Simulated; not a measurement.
# SiO2: computed properties

All numbers below come from DFT PBE, scalar-relativistic, plane waves, PAW.

Plane waves to 420 eV, a k mesh through Γ of 6×6×6 on the computed 9-atom cell and Gaussian smearing (0.02 eV); no spin polarisation.

The structure is relaxed at this level of theory with its symmetry kept. This form isn't the usual stable structure of the compound.

```cif
data_structure
_symmetry_space_group_name_H-M 'R32:H'
_symmetry_Int_Tables_number 155
_cell_length_a 8.0401
_cell_length_b 8.0401
_cell_length_c 7.8957
_cell_angle_alpha 90.000
_cell_angle_beta 90.000
_cell_angle_gamma 120.000
_cell_volume 442.02
loop_
_atom_site_label
_atom_site_type_symbol
_atom_site_symmetry_multiplicity
_atom_site_Wyckoff_symbol
_atom_site_fract_x
_atom_site_fract_y
_atom_site_fract_z
_atom_site_occupancy
Si1 Si 9 e 0.21468 0.00000 0.50000 1
O1 O 9 e 0.80935 0.00000 0.50000 1
O2 O 9 d 0.66667 0.66735 0.33333 1
```

| Item | Value |
| --- | --- |
| Space group | R32 (No. 155) |
| Volume per atom | 16.37 Å³ |
| Formation energy from the elements' standard states (uncorrected) | -2.759 eV/atom |
| Kohn–Sham band gap | 5.57 eV |
| Löwdin character of the top 1 eV of the valence band | O 2p 96 % |
| Löwdin character of the lowest 1 eV of the conduction band | Si 3s 40 %, O 2s 18 %, Si 3p 15 %, unprojected 20 % |
| Bader charges (e) | Si (3 in the cell) 3.29, O (3 in the cell) -1.64, O (3 in the cell) -1.64 |

Cost: 1 run of about 2.8 core-minutes, on Arm Neoverse V2 (shared hosts).